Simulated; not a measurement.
# Infrared modes and screening in BaTiO3 (Amm2)

Perturbation theory with PBEsol in a plane-wave code on the PBEsol cell, ground state and force constants on a 6×6×6 mesh. (Simulation; spin polarisation is off.)

Space group Amm2 (No. 38), orthorhombic; conventional cell a = 3.950 Å, b = 5.657 Å, c = 5.679 Å, 12.69 Å³ an atom. Around Ba lie 12 O at 2.75–2.93 Å; around Ti lie 6 O at 1.87–2.15 Å; around O lie 2 Ti at 1.87–2.15 Å and 4 Ba at 2.78–2.85 Å; around O lie 2 Ti at 1.98 Å and 4 Ba at 2.75–2.93 Å.

```
CELL_PARAMETERS angstrom
3.94965 0.00000 0.00000
0.00000 2.82831 2.83932
0.00000 -2.82831 2.83932
ATOMIC_POSITIONS crystal
Ba 0.00000 0.00369 0.00369
Ti 0.50000 0.51654 0.51654
O 0.50000 0.98140 0.49031
O 0.50000 0.49031 0.98140
O 0.00000 0.48797 0.48797
```

Optical modes without the longitudinal term (negative means imaginary):
```
ω (cm⁻¹)  degeneracy  IR intensity, summed over the level ((D/Å)²/amu)
     -75           1                                             75.25
     164           1                                             10.22
     167           1                                              5.61
     170           1                                              1.88
     240           1                                             53.12
     278           1                                              0.69
     282           1                                             40.62
     288           1                                              0.00
     295           1                                              1.84
     468           1                                              4.12
     476           1                                              9.05
     518           1                                             10.76
```

One optical level at Γ is imaginary (75i cm⁻¹, printed negative): the cell isn't a minimum and would distort. Of the real levels 10 are infrared active, the strongest at 240 cm⁻¹.

The electronic dielectric tensor ε∞ is 6.35, 6.10 and 5.71 along x, y and z. Born charges, averaged over directions: Ba +2.80, Ti +6.37, O -3.19 to -2.99 e.

For comparison, on the r2SCAN cell the mean ε∞ is 5.29 with r2SCAN (ground state on 6×6×6; least gap 2.66 eV).

Spin-orbit coupling is left out.

Cost: 7 timed runs behind this needed 6.3 s to 2.2 min of wall time each (median 34 s), on 4 threads of Arm Neoverse V1. Of these: PBE band structure (5 atoms), 6.3 s; r2SCAN single point (5 atoms), 7.4 s; PBE relaxation (5 atoms), 25 s; PBEsol relaxation (5 atoms), 34 s; r2SCAN relaxation (5 atoms), 43 s; PBEsol phonon run, 2.2 min. Launch command: `dft run input.yaml --threads 4 --pin off --max-ram 6451MiB --backend cpu --events-out ev --progress --plain --runs-dir out`. The times give a sense of scale, and aren't a controlled comparison. The hosts were shared, and the program was a development build.
